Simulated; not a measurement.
# AlBW (Cmcm): reference runs

Reference runs on AlBW: the cell as given and a disturbed copy.

All numbers are computed with an electronic-structure code; they aren't measurements. Logs are shortened: lines on timing, memory, paths and dates and some standing lists are left out, and cuts for length are marked.

**1. The structure**

The structure is orthorhombic, space group Cmcm (No. 63). Conventional cell: a = 3.206 Å, b = 13.917 Å, c = 3.104 Å, α = 90.00°, β = 90.00°, γ = 90.00°. Around W (site symmetry m2m) lie 6 B at 2.36 Å and 4 Al at 2.70 Å. Around Al (site symmetry m2m) lie 1 B at 2.30 Å and 4 Al at 2.63 Å. B (site symmetry m2m) is surrounded by 2 B at 1.83 Å.

The cell comes from a database or a generator and needn't be the stable form of this composition.

**2. Single point, PBE**

input.yaml

```yaml
crystal:
  lattice:
    - [1.60298037, -6.95869978, 0.0]
    - [1.60298037, 6.95869978, 0.0]
    - [0.0, 0.0, 3.10444525]
  atoms:
    - { symbol: W, position: [0.90958175, 0.09041825, 0.25] }
    - { symbol: W, position: [0.09041825, 0.90958175, 0.75] }
    - { symbol: Al, position: [0.30013847, 0.69986153, 0.75] }
    - { symbol: Al, position: [0.69986153, 0.30013847, 0.25] }
    - { symbol: B, position: [0.46548471, 0.53451529, 0.75] }
    - { symbol: B, position: [0.53451529, 0.46548471, 0.25] }
kpoints:
  mp_grid: { grid: [9, 9, 9] }
scf:
  occupations: { method: fermi_dirac, width: 0.05 }
hamiltonian:
  xc: pbe
  pseudopotentials: { kind: all_electron, lapw: { basis_error: 0.001 } }
output:
  forces: true
  stress: true
  eigenvalues: true
  populations: true
```

Potentials or basis: all-electron LAPW, scalar-relativistic.

Launch:

```
> dft run input.yaml --threads 4 --pin off --max-ram 12288MiB --backend cpu --events-out ev --progress --plain --runs-dir out
```

Standard output:

```text
Warning: RAYON_NUM_THREADS=4 ignored (pool sized by the plan → 4); use --threads N
W: projections on atomic orbitals take those of the free atom 1s2 2s2 2p6 3s2 3p6 3d10 4s2 4p6 4d10 4f14 5s2 5p6 5d4 6s2, of charge +0.00 (hamiltonian.pseudopotentials.projection_atoms)
Al: projections on atomic orbitals take those of the free atom 1s2 2s2 2p6 3s2 3p1, of charge +0.00 (hamiltonian.pseudopotentials.projection_atoms)
B: projections on atomic orbitals take those of the free atom 1s2 2s2 2p1, of charge +0.00 (hamiltonian.pseudopotentials.projection_atoms)
LAPW: plane waves up to 8.555 Å⁻¹, error target 1.0e-3 eV per atom; small_component_spin mean_spin; B in spheres of 0.913 Å, 5 of its electrons in bands, Dirac shells []; Al in spheres of 1.316 Å, 11 of its electrons in bands, Dirac shells []; W in spheres of 1.385 Å, 44 of its electrons in bands, Dirac shells [] (how accurate: hamiltonian.pseudopotentials.lapw.basis_error, Limitations)
Engine: dft, aarch64-unknown-linux-gnu
Pseudopotentials: kind: all_electron
Pseudopotential: W, LAPW, valence charge 44, lapw/all_electron/scalar/gaussian/W, Koelling and Harmon's equation, gaussian nucleus
Pseudopotential: Al, LAPW, valence charge 11, lapw/all_electron/scalar/gaussian/Al, Koelling and Harmon's equation, gaussian nucleus
Pseudopotential: B, LAPW, valence charge 5, lapw/all_electron/scalar/gaussian/B, Koelling and Harmon's equation, gaussian nucleus
Functional definition: PBE
  parameter kappa = 0.804
  parameter beta = 0.06672455060314922
  exchange = pbe_x(kappa = kappa, mu = beta*pi^2/3)
  correlation = pbe_c(beta = beta)
Crystal: 6 atoms, lattice volume = 69.258 Å³
Basis set: ecut = 278.82926611513756 eV, 747 PW (Γ), FFT grids on a1+a2, a2, a3, exchange–correlation at level 2
Bands: 72, of which v1, the nominal top of the filled ones, is band 60 counted from 1 (59 counted from 0)
Symmetry: 8 space group operations
Space group: Cmcm (ITA 63), of the structure as read, at distance tolerance 4.1e-5 Å
k-points: 125 of 729
Non-local potential: W, projectors of the file, none
Non-local potential: Al, projectors of the file, none
Non-local potential: B, projectors of the file, none
Initial density: superposition of atomic densities (chi_scale 0.1, normalization cell, long waves kept (reshape's long-wave potential 0.49 eV rms))
Initial wavefunctions: plane waves of lowest kinetic energy (no species holds an atomic orbital)
Functional: x = pbe(κ = 0.804, μ = 0.2195149727645171), c = pbe(β = 0.06672455060314922)
iter 1 solved again at ethr=2.85e-3 eV; its pass at ethr=1.00e-1 eV (dr2=3.42e0 eV) is discarded
SCF iter   1: F=—  HF=-892975.101041 eV  |F-HF|=—  |Δ(HF+E_count)|=         —  Δρ=5.19e-2  dr2=3.42e0  ethr=2.85e-3  ⟨swp⟩=2.0  Hψ=56013  notcnv=0
preconditioner: auto → Kerker (q_TF=auto, 2.990 Å⁻¹)  [metal: Δε(μ)=0.009 eV  Ē_g=21.432 eV  σ=0.050 eV  W_gap=0.05  n_scr=36 (ndim 8)  ℏωp=32.2 eV  f_vac=0.000  D(μ)=1.07/eV (n_scr^D=2)]
SCF iter   2: F=—  HF=-892973.904589 eV  |F-HF|=—  |Δ(HF+E_count)|=    1.20e0  Δρ=1.99e-2  dr2=1.00e0  ethr=2.85e-3  ⟨swp⟩=2.9  Hψ=27091  notcnv=0
SCF iter   3: F=—  HF=-892973.760417 eV  |F-HF|=—  |Δ(HF+E_count)|=   1.44e-1  Δρ=1.53e-2  dr2=4.49e-1  ethr=8.35e-4  ⟨swp⟩=2.0  Hψ=25749  notcnv=0
SCF iter   4: F=—  HF=-892973.691613 eV  |F-HF|=—  |Δ(HF+E_count)|=         —  Δρ=6.87e-3  dr2=1.17e-1  ethr=3.74e-4  ⟨swp⟩=2.5  Hψ=27045  notcnv=0
the basis was enlarged: its passes take 1.4 MiB over the memory plan, 4 of 4 planned eigensolver slots
SCF iter   5: F=—  HF=-892973.666764 eV  |F-HF|=—  |Δ(HF+E_count)|=   2.48e-2  Δρ=2.48e-3  dr2=1.32e-2  ethr=9.75e-5  ⟨swp⟩=2.6  Hψ=27173  notcnv=0
iter 6 solved again at ethr=5.18e-7 eV; its pass at ethr=1.10e-5 eV (dr2=6.22e-4 eV) is discarded
SCF iter   6: F=—  HF=-892973.665076 eV  |F-HF|=—  |Δ(HF+E_count)|=   1.69e-3  Δρ=7.02e-4  dr2=6.22e-4  ethr=5.18e-7  ⟨swp⟩=2.0  Hψ=44506  notcnv=0
SCF iter   7: F=—  HF=-892973.665002 eV  |F-HF|=—  |Δ(HF+E_count)|=   7.45e-5  Δρ=2.57e-4  dr2=8.67e-5  ethr=5.18e-7  ⟨swp⟩=2.0  Hψ=25926  notcnv=0
SCF iter   8: F=—  HF=-892973.664987 eV  |F-HF|=—  |Δ(HF+E_count)|=   1.42e-5  Δρ=6.45e-5  dr2=3.49e-6  ethr=7.22e-8  ⟨swp⟩=2.0  Hψ=25926  notcnv=0
SCF iter   9: F=—  HF=-892973.664987 eV  |F-HF|=—  |Δ(HF+E_count)|=   6.59e-7  Δρ=2.77e-5  dr2=1.05e-6  ethr=2.91e-9  ⟨swp⟩=2.2  Hψ=25955  notcnv=0
SCF iter  10: F=-892973.664986 eV  HF=-892973.664986 eV  |F-HF|=6.87e-8  |Δ(HF+E_count)|=   1.49e-7  Δρ=6.92e-6  dr2=7.63e-8  ethr=8.78e-10  ⟨swp⟩=2.0  Hψ=25926  notcnv=0
SCF 1 converged in 10 iterations: F = -892973.664986 eV  dr2 = 7.63e-8
SCF converged after 10 iterations
Free energy (F): -892973.664986 eV
Harris-Foulkes:  -892973.664986 eV  (|F-HF|=6.87e-8)
Internal energy: -892973.655082 eV  (E = F + TS)
E sigma→0 (E₀):  -892973.660034 eV
Entropy (-TS):   -0.009904 eV (-1.651 meV/atom)
Fermi energy:    20.812784 eV
--- Per-component energies (eV) ---
  E_band       = -10759.726220
  E_kinetic    = 998358.843216
  E_xc         = -18909.104421
  E_electrostatic = -1872423.393877  (all electrons and nuclei)
  E_smearing   = -0.009904  (= −TS)
  E_closure    = 0.000000  (closes the sum)
  E_atoms      = -892928.117216  (free atoms, spherical and without spin; not in F)
  Σ components = -892973.664986   (vs F -892973.664986, Δ=0.00e0)
  Basis errors (estimates in eV, not in F): energy 2.4e-4 per atom: plane waves 2.1e-4 (1.1e-4 summed), levels above the bands 9.0e-67, relativity 2.5e-8, radial functions 3.1e-5, core shells 1.8e-8; eigenvalues (radial functions only) 2.7e-6; not estimated: angular momenta, meshes, grids; target (lapw.basis_error) 1.0e-3; muffin-tin radii B 0.913 Å, Al 1.316 Å, W 1.385 Å
--- Forces (eV/Å), atoms counted from 1 ---
  atom   1  W      0.00000000     0.02193039     0.00000000
  atom   2  W      0.00000000    -0.02193039     0.00000000
  atom   3  Al     0.00000000     0.08829162     0.00000000
  atom   4  Al     0.00000000    -0.08829162     0.00000000
  atom   5  B      0.00000000    -0.06888963     0.00000000
  atom   6  B      0.00000000     0.06888963     0.00000000
  max |Σ_I F_I| component: 0.00e0 eV/Å
--- Stress (GPa, compression-positive) ---
        3.569435       0.000000       0.000000
        0.000000       3.875238       0.000000
        0.000000       0.000000       3.494027
  P = ⅓ Tr σ = 3.6462 GPa (36.462 kbar)
--- Band table (eV; the first three rows and the last of 125) ---
  k-point 0: bands = ["-397.4870", "-397.4870", "-397.4831", "-397.4831", "-397.4557", "-397.4557", "-212.5620", "-212.5620", "-212.5339", "-212.5339", "-212.5239", "-212.5239", "-212.5182", "-212.5182", "-212.5120", "-212.5120", "-153.6802", "-153.6737", "-82.3333", "-82.3269", "-53.4615", "-53.4379", "-43.8080", "-43.8037", "-43.7895", "-43.7835", "-43.7810", "-43.7672", "-17.9105", "-17.7829", "-17.7260", "-17.6940", "-17.5977", "-17.5686", "-7.7315", "-7.7295", "-7.7269", "-7.7258", "-7.7080", "-7.7035", "-7.6932", "-7.6907", "-7.6848", "-7.6845", "-7.6834", "-7.6815", "-7.6790", "-7.6764", "6.9696", "10.6816", "10.9736", "15.9703", "16.1587", "16.2220", "16.2650", "16.7211", "17.7504", "20.1591", "20.8924", "21.1893", "21.8522", "21.9359", "22.8499", "23.1882", "24.0200", "24.3036", "25.6078", "25.8066", "25.8779", "26.1531", "27.6823", "28.1307"]
  k-point 1: bands = ["-397.4870", "-397.4870", "-397.4831", "-397.4831", "-397.4557", "-397.4557", "-212.5620", "-212.5620", "-212.5339", "-212.5339", "-212.5239", "-212.5239", "-212.5182", "-212.5182", "-212.5120", "-212.5120", "-153.6800", "-153.6739", "-82.3331", "-82.3271", "-53.4594", "-53.4372", "-43.8083", "-43.8030", "-43.7918", "-43.7841", "-43.7793", "-43.7672", "-17.9034", "-17.7775", "-17.7365", "-17.7240", "-17.6294", "-17.5648", "-7.7308", "-7.7289", "-7.7278", "-7.7268", "-7.7077", "-7.7031", "-7.6929", "-7.6908", "-7.6850", "-7.6846", "-7.6834", "-7.6810", "-7.6791", "-7.6775", "7.1625", "10.9243", "11.1135", "14.9772", "16.0922", "16.1807", "16.8238", "17.1794", "17.7899", "19.6649", "20.4647", "20.9301", "21.0781", "21.5329", "23.3096", "23.8712", "23.9698", "24.6935", "24.8747", "25.2401", "25.7048", "27.0843", "28.0075", "29.0531"]
  k-point 2: bands = ["-397.4870", "-397.4870", "-397.4831", "-397.4831", "-397.4557", "-397.4557", "-212.5620", "-212.5620", "-212.5339", "-212.5339", "-212.5239", "-212.5239", "-212.5182", "-212.5182", "-212.5120", "-212.5120", "-153.6794", "-153.6744", "-82.3324", "-82.3276", "-53.4538", "-53.4357", "-43.8088", "-43.8012", "-43.7963", "-43.7857", "-43.7764", "-43.7675", "-17.8963", "-17.8309", "-17.7633", "-17.7197", "-17.6951", "-17.5705", "-7.7300", "-7.7293", "-7.7289", "-7.7272", "-7.7067", "-7.7026", "-7.6919", "-7.6905", "-7.6858", "-7.6839", "-7.6837", "-7.6802", "-7.6801", "-7.6793", "7.7146", "11.5312", "11.6013", "13.6087", "16.2176", "16.3622", "16.9580", "16.9762", "18.0640", "18.4892", "20.1650", "20.3944", "20.8965", "20.9743", "23.1672", "23.7633", "23.9189", "24.0929", "25.2147", "25.3969", "27.2172", "27.2721", "29.4761", "29.9902"]
  k-point 124: bands = ["-397.4870", "-397.4870", "-397.4831", "-397.4831", "-397.4557", "-397.4557", "-212.5620", "-212.5620", "-212.5339", "-212.5339", "-212.5239", "-212.5239", "-212.5182", "-212.5182", "-212.5120", "-212.5120", "-153.6775", "-153.6764", "-82.3304", "-82.3293", "-53.4401", "-53.4360", "-43.8078", "-43.8051", "-43.7950", "-43.7915", "-43.7712", "-43.7694", "-17.9867", "-17.9832", "-17.7289", "-17.7190", "-17.6804", "-17.6340", "-7.7343", "-7.7341", "-7.7251", "-7.7246", "-7.7044", "-7.7034", "-7.6892", "-7.6868", "-7.6861", "-7.6859", "-7.6854", "-7.6840", "-7.6788", "-7.6788", "9.6760", "10.7829", "12.6178", "13.8322", "15.2780", "16.1872", "16.3852", "16.7586", "16.8476", "17.1725", "20.2880", "20.5284", "20.8153", "21.5123", "22.7362", "23.0797", "23.8771", "24.2325", "26.4439", "27.0867", "27.7058", "28.5090", "29.2457", "29.3339"]
--- Löwdin populations: 6 sites ---
  site symbol       q [e]
     0      W     73.4851
     1      W     73.4851
     2     Al     12.9732
     3     Al     12.9732
     4      B      5.4430
     5      B      5.4430
  spilling = 0.001073 (of n_electrons = 184.000000)
```

Run time: 68 s. Hardware: 4 threads of Arm Neoverse V1, shared host; peak memory 1.6 GiB.

Results:

```
Free energy            : -892973.6650 eV
Pressure               : 3.6 GPa
Largest force          : 0.088 eV/Å
Band gap on the k mesh : none (metal or under the smearing width)
Loewdin charges        : W +0.51; Al +0.03; B -0.44 e
```

Forces in eV/Å, atoms in the order of the input:
```
W    0.000  0.022  0.000
W    0.000 -0.022  0.000
Al   0.000  0.088  0.000
Al   0.000 -0.088  0.000
B    0.000 -0.069  0.000
B    0.000  0.069  0.000
```

Stress tensor (GPa, compression positive):
```
3.57 0.00 0.00
0.00 3.88 0.00
0.00 0.00 3.49
```

The run has no spin-orbit coupling, so splittings on W are missing.

**3. Single point, PBE (atoms moved at random, drawn with an rms of 0.05 Å)**

input.yaml

```yaml
crystal:
  lattice:
    - [1.60298037, -6.95869978, 0.0]
    - [1.60298037, 6.95869978, 0.0]
    - [0.0, 0.0, 3.10444525]
  atoms:
    - { symbol: W, position: [0.917771, 0.092569, 0.249814] }
    - { symbol: W, position: [0.094827, 0.917009, 0.739234] }
    - { symbol: Al, position: [0.30938, 0.704938, 0.759212] }
    - { symbol: Al, position: [0.69693, 0.303099, 0.247695] }
    - { symbol: B, position: [0.450865, 0.522574, 0.757709] }
    - { symbol: B, position: [0.522579, 0.459352, 0.267789] }
kpoints:
  mp_grid: { grid: [9, 9, 9] }
scf:
  occupations: { method: fermi_dirac, width: 0.05 }
hamiltonian:
  xc: pbe
  pseudopotentials: { kind: all_electron, lapw: { basis_error: 0.001 } }
output:
  forces: true
  stress: true
  eigenvalues: true
  populations: true
```

Potentials or basis: all-electron LAPW, scalar-relativistic.

Launch:

```
> dft run input.yaml --threads 4 --pin off --max-ram 12288MiB --backend cpu --events-out ev --progress --plain --runs-dir out
```

Standard output:

```text
Warning: RAYON_NUM_THREADS=4 ignored (pool sized by the plan → 4); use --threads N
W: projections on atomic orbitals take those of the free atom 1s2 2s2 2p6 3s2 3p6 3d10 4s2 4p6 4d10 4f14 5s2 5p6 5d4 6s2, of charge +0.00 (hamiltonian.pseudopotentials.projection_atoms)
Al: projections on atomic orbitals take those of the free atom 1s2 2s2 2p6 3s2 3p1, of charge +0.00 (hamiltonian.pseudopotentials.projection_atoms)
B: projections on atomic orbitals take those of the free atom 1s2 2s2 2p1, of charge +0.00 (hamiltonian.pseudopotentials.projection_atoms)
LAPW: plane waves up to 8.715 Å⁻¹, error target 1.0e-3 eV per atom; small_component_spin mean_spin; B in spheres of 0.894 Å, 5 of its electrons in bands, Dirac shells []; Al in spheres of 1.299 Å, 11 of its electrons in bands, Dirac shells []; W in spheres of 1.365 Å, 44 of its electrons in bands, Dirac shells [] (how accurate: hamiltonian.pseudopotentials.lapw.basis_error, Limitations)
Engine: dft, aarch64-unknown-linux-gnu
Pseudopotentials: kind: all_electron
Pseudopotential: W, LAPW, valence charge 44, lapw/all_electron/scalar/gaussian/W, Koelling and Harmon's equation, gaussian nucleus
[... 69 lines left out ...]
  k-point 2: bands = ["-397.4707", "-397.4669", "-397.4353", "-397.4349", "-397.4346", "-397.4081", "-212.5467", "-212.5189", "-212.5107", "-212.5053", "-212.4988", "-212.4916", "-212.4832", "-212.4773", "-212.4705", "-212.4614", "-153.6331", "-153.6027", "-82.4016", "-82.3556", "-53.4447", "-53.3989", "-43.8733", "-43.8656", "-43.8489", "-43.8219", "-43.8162", "-43.8038", "-17.9190", "-17.8398", "-17.7739", "-17.6886", "-17.6673", "-17.5293", "-7.7188", "-7.7168", "-7.6886", "-7.6794", "-7.6775", "-7.6717", "-7.6708", "-7.6665", "-7.6646", "-7.6539", "-7.6421", "-7.6389", "-7.6351", "-7.6320", "7.6298", "11.5311", "11.6276", "13.4633", "15.9892", "16.3970", "16.8823", "17.0026", "18.0349", "18.3544", "20.1444", "20.3742", "21.0111", "21.0876", "23.1497", "23.6184", "23.9714", "24.1271", "25.2970", "25.4825", "27.2560", "27.4241", "29.5583", "29.9917"]
  k-point 364: bands = ["-397.4707", "-397.4669", "-397.4353", "-397.4349", "-397.4346", "-397.4081", "-212.5467", "-212.5189", "-212.5107", "-212.5053", "-212.4988", "-212.4916", "-212.4832", "-212.4773", "-212.4705", "-212.4614", "-153.6332", "-153.6026", "-82.4015", "-82.3556", "-53.4436", "-53.3951", "-43.8712", "-43.8684", "-43.8492", "-43.8220", "-43.8167", "-43.8036", "-17.9728", "-17.8960", "-17.8637", "-17.7246", "-17.5872", "-17.5076", "-7.7240", "-7.7123", "-7.6858", "-7.6845", "-7.6735", "-7.6720", "-7.6693", "-7.6674", "-7.6669", "-7.6519", "-7.6415", "-7.6370", "-7.6363", "-7.6335", "8.4674", "11.4423", "12.7578", "14.0035", "14.8860", "15.2101", "16.1619", "17.1349", "18.4755", "18.6374", "19.1866", "19.2988", "21.4615", "22.0587", "22.6740", "23.1603", "24.0414", "24.8025", "25.3370", "25.7818", "27.3230", "28.0842", "29.0032", "29.5807"]
--- Löwdin populations: 6 sites ---
  site symbol       q [e]
     0      W     73.4857
     1      W     73.4971
     2     Al     12.9610
     3     Al     12.9762
     4      B      5.4431
     5      B      5.4381
  spilling = 0.001081 (of n_electrons = 184.000000)
```

populations.tsv:

```text
# site	symbol	l	j	q
# orbitals = lowdin
# n_electrons = 184.000000
# spilling = 0.001081
# projection_atom_W: 1s2 2s2 2p6 3s2 3p6 3d10 4s2 4p6 4d10 4f14 5s2 5p6 5d4 6s2
# projection_atom_Al: 1s2 2s2 2p6 3s2 3p1
# projection_atom_B: 1s2 2s2 2p1
0	W	0_1S	-	1.999999
0	W	0_2S	-	1.999960
0	W	0_3S	-	1.999492
0	W	0_4S	-	1.994892
0	W	0_5S	-	1.927243
0	W	0_6S	-	0.417769
0	W	1_2P	-	6.000000
0	W	1_3P	-	5.999998
0	W	1_4P	-	5.999861
0	W	1_5P	-	5.983780
0	W	2_3D	-	10.000000
0	W	2_4D	-	9.999908
0	W	2_5D	-	5.163888
0	W	3_4F	-	13.998948
1	W	0_1S	-	1.999999
1	W	0_2S	-	1.999960
1	W	0_3S	-	1.999500
1	W	0_4S	-	1.994979
1	W	0_5S	-	1.928586
1	W	0_6S	-	0.418875
1	W	1_2P	-	6.000000
1	W	1_3P	-	5.999998
1	W	1_4P	-	5.999866
1	W	1_5P	-	5.984581
1	W	2_3D	-	10.000000
1	W	2_4D	-	9.999914
1	W	2_5D	-	5.171791
1	W	3_4F	-	13.999024
2	Al	0_1S	-	1.999748
2	Al	0_2S	-	1.978261
2	Al	0_3S	-	0.792979
2	Al	1_2P	-	5.992878
2	Al	1_3P	-	2.197093
3	Al	0_1S	-	1.999749
3	Al	0_2S	-	1.978321
3	Al	0_3S	-	0.795729
3	Al	1_2P	-	5.992929
3	Al	1_3P	-	2.209469
4	B	0_1S	-	1.988536
4	B	0_2S	-	0.791226
4	B	1_2P	-	2.663313
5	B	0_1S	-	1.988634
5	B	0_2S	-	0.791322
5	B	1_2P	-	2.658113
```

Wall time 7.4 min (4 threads of Arm Neoverse V1, shared host); peak memory 3.7 GiB.

Results:

```yaml
Free_energy: -892973.5354 eV
Pressure: 6.0 GPa
Largest_force: 1.268 eV/Å
Band_gap_on_the_k_mesh: none (metal or under the smearing width)
Loewdin_charges: W +0.51, +0.50; Al +0.04, +0.02; B -0.44 e
```

Forces in eV/Å, atoms in the order of the input:
```
W   -0.530  1.143  0.139
W   -0.499 -0.398  0.860
Al  -0.137  0.506 -0.267
Al   0.154 -0.449  0.058
B    0.547 -0.351  0.067
B    0.466 -0.450 -0.857
```
